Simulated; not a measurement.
In:

```
In
1.0
     1.66964    0.96397    8.20746
    -1.66964    0.96397    8.20746
     0.00000   -1.92793    8.20746
In
3
Direct
  0.22199 0.22199 0.22199
  0.77801 0.77801 0.77801
  0.00000 0.00000 0.00000
```

This isn't the form of In at room conditions, which is tetragonal.

Base run:

| Item | Value |
| --- | --- |
| Program | unnamed code |
| Functional | r2SCAN |
| Potentials or basis | all-electron LAPW, scalar-relativistic |
| Cutoff | 154 eV (chosen from the basis error) |
| Basis error allowed | 0.002 eV/atom |
| k mesh | 9 × 9 × 9 |
| Occupations | fermi-dirac, width 0.05 eV |
| Spin | no spin polarisation |

Its results: pressure 0.0 GPa; largest force 0.013 eV/Å.

Question: The run is repeated on the same cell with these changes: functional from r2SCAN to LDA. What comes out?

Answer: Pressure -2.7 GPa; largest force 0.033 eV/Å.

Wall time of the runs with 3 atoms in the input: LDA band structure, 18 s; r2SCAN band structure, 22 s. They ran on 2 threads of Arm Neoverse V1. The times give a sense of scale, and aren't a controlled comparison. The hosts were shared with other jobs. The program was a development build.
